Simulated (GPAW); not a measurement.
Here is a GPAW 26.7.0 calculation.

File run.py:

```python
from ase import Atoms
from ase.filters import FrechetCellFilter
from ase.io import write
from ase.optimize import BFGS
from ase.units import GPa
from gpaw import GPAW, PW, setup_paths

setup_paths.insert(0, '.')

atoms = Atoms(['Pt', 'Pt', 'Ti', 'Ti', 'Ti', 'Ti', 'Ti', 'Ti'],
              cell=[[5.03, 0.0, 0.0],
                    [0.0, 5.03, 0.0],
                    [0.0, 0.0, 5.03]],
              scaled_positions=[[0.5, 0.5, 0.5],
                                [0.0, 0.0, 0.0],
                                [0.0, 0.5, 0.25],
                                [0.0, 0.5, 0.75],
                                [0.5, 0.25, 0.0],
                                [0.75, 0.0, 0.5],
                                [0.5, 0.75, 0.0],
                                [0.25, 0.0, 0.5]],
              pbc=True)

calc = GPAW(mode=PW(600),
            xc='PBEsol',
            kpts={'size': (4, 4, 4), 'gamma': True},
            occupations={'name': 'fermi-dirac', 'width': 0.05},
            nbands=89,
            convergence={'density': 1e-05, 'forces': 0.0001},
            maxiter=150,
            txt='gpaw.txt')
atoms.calc = calc
opt = BFGS(FrechetCellFilter(atoms, scalar_pressure=10 * GPa), trajectory='relax.traj', logfile='-')
done = opt.run(fmax=0.02, steps=60)
calc.write('gs.gpw')
write('result.traj', atoms)
print('Converged:', done)
print('Cell:', atoms.cell.cellpar().round(4))
print('Volume:', round(atoms.get_volume(), 4))
print(atoms.get_scaled_positions().round(5))
```

Potentials or basis: PAW data sets generated in the run's folder for this functional, pw.

Run with:

```sh
$ gpaw-setup -f PBEsol Pt Ti
$ OMP_NUM_THREADS=1 python run.py
```

Problem. What does it give for the relaxed cell?

Solution. a = 4.895 Å, b = 4.895 Å, c = 4.895 Å, α = 90.00°, β = 90.00°, γ = 90.00°.

Problem. Predict the band gap on the k mesh.

Solution. None (metal or under the smearing width).

The path:
```tsv
step	energy change (eV)	largest force (eV/Å)	pressure (GPa)	volume (Å³)
1	0.0000	0.0000	-4.85	127.26
2	-0.0223	0.0000	-3.63	126.26
3	0.1827	0.0000	10.29	117.14
4	0.1705	0.0000	9.98	117.31
```

Caveat: the real-space grid changes only in steps as the cell moves. The run has no spin-orbit coupling, so splittings on Pt are missing.

Run time: the PBEsol cell relaxation behind this (8 atoms in its input) took 7.3 min on one thread of Arm Neoverse V1. The host was shared with other jobs.
